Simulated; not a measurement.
Crystal: Th.

```
Th
1.0
    -2.05500    2.05500    2.05500
     2.05500   -2.05500    2.05500
     2.05500    2.05500   -2.05500
Th
1
Direct
  0.00000 0.00000 0.00000
```

This isn't the form of Th at room conditions, which is fcc.

```yaml
Program: an electronic-structure code
Task: relaxation of cell and atoms
Functional: RPBE
Potentials_or_basis: built-in PAW
Cutoff: "420 eV (not typed: the program's choice for these potentials)"
k_mesh: 9 × 9 × 9
Occupations: fermi-dirac, width 0.05 eV
Spin: no spin polarisation
```

At the start: volume 34.71 Å³/atom.

Task: How do energy, volume and symmetry change on relaxing?

Result: It ends after 4 steps and the volume is 33.16 Å³/atom (-4.5 %); space group Im-3m (No. 229, to 0.05 Å).

Step by step:
| step | energy change (eV) | largest force (eV/Å) | volume (Å³) |
| --- | --- | --- | --- |
| 1 | 0.0000 | 0.0000 | 34.71 |
| 2 | -0.0108 | 0.0000 | 33.00 |
| 3 | -0.0109 | 0.0000 | 33.16 |
| 4 | -0.0108 | 0.0000 | 33.16 |

Final structure:
```
Th
1.0
    -2.02387    2.02387    2.02387
     2.02387   -2.02387    2.02387
     2.02387    2.02387   -2.02387
Th
1
Direct
  0.00000 0.00000 0.00000
```

Caveat: the plane-wave basis is chosen anew once the cell has moved, so the energies of steps on either side of that aren't comparable; the PAW data sets come from PBE, with cores solved anew for the run's functional, which leaves a small shift of forces and pressure.

Time and hardware: the RPBE cell relaxation behind this took 1.9 s of wall time on 2 threads of Arm Neoverse V2, with a peak memory of 0.29 GiB. The command was `dft run input.yaml --threads 2 --pin off --max-ram 5632MiB --backend cpu --events-out ev --progress --plain --runs-dir out`. The host was shared, and the program was a development build.
